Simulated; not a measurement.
# Ca2AsI: where the heat goes in a short trajectory

These are results of DFT PBE, scalar-relativistic, plane waves, PAW, not measurements. The runs took a 420 eV cutoff, a shifted (0.5, 0.5, 0.5 steps) 2×2×2 mesh and Fermi–Dirac smearing (0.069 eV). The mesh is coarse. No spin polarisation.

16 atoms start on the lattice sites below (V = 507.6 Å³, 1.02 times the source cell's; static pressure -0.40 GPa, largest force component 0.07 eV/Å) with velocities drawn for 800 K; Nosé–Hoover thermostat aiming at the same temperature, fixed cell, 49 steps of 6 fs.

```
CELL_PARAMETERS angstrom
4.42612 7.66626 0.00000
8.85224 0.00000 0.00000
4.42612 2.55542 -7.47921
ATOMIC_POSITIONS crystal
Ca 0.23130 0.23130 0.30610
Ca 0.23130 0.73130 0.30610
Ca 0.73130 0.23130 0.30610
Ca 0.73130 0.73130 0.30610
Ca 0.76870 0.76870 0.69390
Ca 0.76870 0.26870 0.69390
Ca 0.26870 0.76870 0.69390
Ca 0.26870 0.26870 0.69390
As 0.50000 0.50000 0.50000
As 0.50000 0.00000 0.50000
As 0.00000 0.50000 0.50000
As 0.00000 0.00000 0.50000
I 0.00000 0.00000 0.00000
I 0.00000 0.50000 0.00000
I 0.50000 0.00000 0.00000
I 0.50000 0.50000 0.00000
```

```csv
t (fs),T (K),kinetic energy (meV/atom),potential energy over the first frame (meV/atom),P with the kinetic part (GPa)
0.0,800,96.9,0.0,-0.05
18.0,651,78.9,18.3,0.12
36.0,373,45.2,53.1,0.49
54.0,280,34.0,66.1,0.64
72.0,391,47.4,56.3,0.57
90.0,488,59.1,51.5,0.64
108.0,475,57.6,61.1,0.94
126.0,445,54.0,71.1,1.23
144.0,456,55.2,75.0,1.35
162.0,394,47.7,86.8,1.41
180.0,362,43.8,94.6,1.38
198.0,518,62.8,80.2,1.21
216.0,608,73.6,76.1,1.12
234.0,607,73.6,83.4,1.06
252.0,715,86.6,77.6,0.85
270.0,813,98.5,73.7,0.78
288.0,740,89.6,90.2,1.05
```

T counts 3N − 3 degrees of freedom. Means over every step of the second half, not only the rows shown: T = 589 K, kinetic energy 71.3 meV/atom, potential energy 82.6 meV/atom, P = 1.12 GPa.

Problem. Does the potential energy follow equipartition for harmonic vibrations?

Solution. In a harmonic crystal each vibration holds as much potential as kinetic energy on average, here 71.3 meV/atom. The run has 82.6, a ratio of 1.16. That is near one, as for a crystal vibrating about its sites. The time step adds a little: a Verlet scheme lowers a mode's mean kinetic energy against its potential energy by the factor 1 − (ωΔt)²/4. So short a run gives a rough mean. T is still well under the temperature that the thermostat aims for.

Problem. Split the rise of pressure into the kinetic part and the rest. Can a thermal Grüneisen parameter be estimated?

Solution. The program counts the kinetic part as N k_B T/V = 0.26 GPa. The pressure lies 1.52 GPa over the static one in all, so the forces add 1.26 GPa. For a harmonic mode with ω ∝ V^(−γ) and an amplitude that scales with the cell, the forces add (2γ − 2/3)U/V, which needs no equipartition; when U equals the kinetic energy K, this and the kinetic part 2K/(3V) sum to the Mie–Grüneisen γE_th/V. With U = N × 82.6 meV, γ = 1/3 + V ΔP_forces/(2U) = 1.85, for harmonic vibrations a mean over the modes weighted by their potential energy, for uniform scaling of the cell (in a layered or otherwise anisotropic crystal this differs from γ under hydrostatic pressure). Most solids fall between 1 and 3, and tetrahedral, framework and layered ones often lower; anharmonic motion and pressure swings in a cell of 16 atoms make this value uncertain by tenths or more. The mean pressure differs by 0.3 GPa between the two halves of this window, worth 0.4 in γ, so slow motion isn't averaged out and the value is a rough guess.

Cost: 1 run of about 5.5 core-minutes (earlier runs that led there not counted), on AMD EPYC 9R45 (Zen 5) (shared hosts).